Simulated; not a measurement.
Crystal: Cu.

```
Cu
1.0
     2.53410    0.00000    0.00000
    -1.26705    2.19459    0.00000
     0.00000    0.00000    4.11257
Cu
2
Direct
  0.66667 0.33333 0.75000
  0.33333 0.66667 0.25000
```

This isn't the form of Cu at room conditions, which is fcc.

Base run:

* Program: an electronic-structure code
* Functional: r2SCAN
* Potentials or basis: all-electron LAPW, scalar-relativistic
* Cutoff: 304 eV
* Density cutoff: 1214 eV
* Basis error allowed: 0.001 eV/atom
* k mesh: 12 × 12 × 7
* Occupations: fermi-dirac, width 0.05 eV
* Spin: no spin polarisation

Its results: pressure 0.3 GPa.

Problem. The run is repeated on the same cell with these changes: functional from r2SCAN to LDA. What comes out?

Solution. Pressure -7.9 GPa.

Not every run made on this cell is shown here.

Of two timed runs behind this (inputs of 2 atoms), the shorter took 12 s of wall time and the longer 14 s, on one thread of AMD EPYC 7R43 (Zen 3) or Intel Xeon 6975P-C (Granite Rapids). The hosts were shared, and the program was a development build.
